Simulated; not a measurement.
A run of the program is set up as follows.

The input input.yaml:

```yaml
crystal:
  lattice:
    - [0.0, 2.648456, 2.648456]
    - [2.648456, 0.0, 2.648456]
    - [2.648456, 2.648456, 0.0]
  atoms:
    - { symbol: As, position: [0.0, 0.0, 0.0] }
    - { symbol: Al, position: [0.5, 0.5, 0.5] }
kpoints:
  mp_grid: { grid: [9, 9, 9] }
  band_path:
    path:
      - [0.0, 0.0, 0.0]
      - [0.5, 0.0, 0.5]
      - [0.5, 0.25, 0.75]
      - [0.375, 0.375, 0.75]
      - [0.0, 0.0, 0.0]
      - [0.5, 0.5, 0.5]
      - [0.625, 0.25, 0.625]
      - [0.5, 0.25, 0.75]
    npoints: 8
scf:
  occupations: { method: fermi_dirac, width: 0.05 }
hamiltonian:
  xc: lda
  pseudopotentials: { kind: all_electron, lapw: { basis_error: 0.001 } }
output:
  forces: true
  stress: true
  eigenvalues: true
```

Potentials or basis: all-electron LAPW, scalar-relativistic.

Command:

```console
$ dft run input.yaml --threads 1 --pin off --max-ram 3072MiB --backend cpu --events-out ev --progress --plain --runs-dir out
```

Predict the pressure.

-4.2 GPa.

Predict the band gap along the path.

none (metal or under the smearing width).

Levels at the corners of the path, in eV from the Fermi level:
| point | band 14 | band 15 | band 16 | band 17 | band 18 | band 19 | band 20 | band 21 |
| --- | --- | --- | --- | --- | --- | --- | --- | --- |
| Γ | -13.10 | 0.24 | 0.24 | 0.24 | 1.64 | 6.13 | 6.13 | 6.13 |
| X | -10.25 | -5.67 | -2.51 | -2.51 | -2.05 | 2.51 | 10.64 | 10.64 |
| W | -10.10 | -4.73 | -4.53 | -4.53 | 2.84 | 4.38 | 7.02 | 7.02 |
| K | -10.21 | -5.29 | -5.09 | -1.95 | 0.13 | 5.44 | 6.95 | 8.80 |
| Γ | -13.10 | 0.24 | 0.24 | 0.24 | 1.64 | 6.13 | 6.13 | 6.13 |
| L | -10.90 | -7.13 | -0.24 | -0.24 | 2.85 | 3.20 | 3.20 | 5.35 |
| U | -10.21 | -5.29 | -5.09 | -1.95 | 0.13 | 5.44 | 6.95 | 8.80 |
| W | -10.10 | -4.73 | -4.53 | -4.53 | 2.84 | 4.38 | 7.02 | 7.02 |

Run time: the LDA band structure behind this (2 atoms in its input) took 8.7 s of wall time on one thread of Arm Neoverse V1, with a peak memory of 0.25 GiB. The host was shared with other jobs. The program was a development build.
